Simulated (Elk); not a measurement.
RbBr under changes of volume

One of the cells (40.248 Å³/atom); the others are scaled copies at fixed shape and fractional positions:

```xyz
2
Lattice="0.0000 3.4270 3.4270 3.4270 0.0000 3.4270 3.4270 3.4270 0.0000" Properties=species:S:1:pos:R:3 pbc="T T T"
Rb    0.0000    0.0000    0.0000
Br    3.4270    3.4270    3.4270
```

| Item | Value |
| --- | --- |
| Program | Elk 11.2.3 (patched build) |
| Functional | LDA |
| Potentials or basis | APW+lo converged |
| rgkmax | 10 |
| k mesh | 7 × 7 × 7 |
| Occupations | fermi-dirac, width 0.05 eV |
| Spin | no spin polarisation |

```csv
volume (Å³/atom),energy over the lowest point (meV/atom),gap on the mesh (eV)
37.833,0.00,4.10
38.638,2.67,4.05
39.443,6.89,4.00
40.248,12.46,3.95
41.053,?,?
41.858,26.96,3.86
42.663,35.64,3.82
```

What does the run at 41.053 Å³/atom give?

Energy over the lowest point 19.21 meV/atom; gap on the mesh 3.90 eV.

Worked out: A Birch-Murnaghan fit of order 3 (a polynomial in V^(-2/3)) to the other rows has its minimum at 37.04 Å³/atom, just outside them, with B0 = V·E''(V) = 18.3 GPa and B' = 5.1. It gives 19.19 meV/atom at 41.053 Å³/atom, against the run's 19.21. A straight line through the other rows of the gap, of slope -2.34 eV per unit of ln V (its deformation potential), gives 3.91 eV, against the run's 3.90.

Energies are extrapolated to zero smearing.

Caveats: an odd mesh through Γ misses points on the zone boundary, where band edges often lie (some runs).

Spin-orbit coupling on Br, Rb is left out.

Time and hardware: 7 timed runs behind this (LDA equation of state; inputs of 2 atoms) took 46 to 52 s of wall time each (median 49 s), on 2 threads of Arm Neoverse V1. Launch command: `OMP_NUM_THREADS=2 elk`. The hosts were shared with other jobs.
